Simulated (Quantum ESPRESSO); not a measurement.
## BeTe: equation of state with PBE

Crystal: BeTe.

```
CELL_PARAMETERS angstrom
0.00000 2.77000 2.77000
2.77000 0.00000 2.77000
2.77000 2.77000 0.00000
ATOMIC_POSITIONS crystal
Te 0.75000 0.75000 0.75000
Be 0.00000 0.00000 0.00000
```

```json
{
 "Program": "Quantum ESPRESSO 7.5",
 "Task": "equation of state",
 "Functional": "PBE",
 "Potentials or basis": "SSSP 1.3 efficiency PBE",
 "Cutoff": "748 eV",
 "Density cutoff": "5987 eV",
 "k mesh": "8 × 8 × 8",
 "Occupations": "fermi-dirac, width 0.05 eV",
 "Spin": "no spin polarisation",
 "Mixing beta": "0.5",
 "Most SCF iterations": "120",
 "SCF threshold": "4e-10 Ry"
}
```

- Equilibrium volume: 22.77 Å³/atom (rough: see the caveat)
- Bulk modulus: 57 GPa (rough)

Energy against volume, from the lowest point:
| volume (Å³/atom) | energy (meV/atom) |
| --- | --- |
| 19.979 | 75.14 |
| 20.404 | 52.01 |
| 20.829 | 33.67 |
| 21.254 | 19.67 |
| 21.679 | 9.63 |
| 22.104 | 3.18 |
| 22.529 | 0.00 |

All runs of the series together: 80 s on 1 thread of Arm Neoverse V2 (shared host).

Caveat: the minimum lies near or beyond the end of the volumes run. The run has no spin-orbit coupling, so splittings on Te are missing.
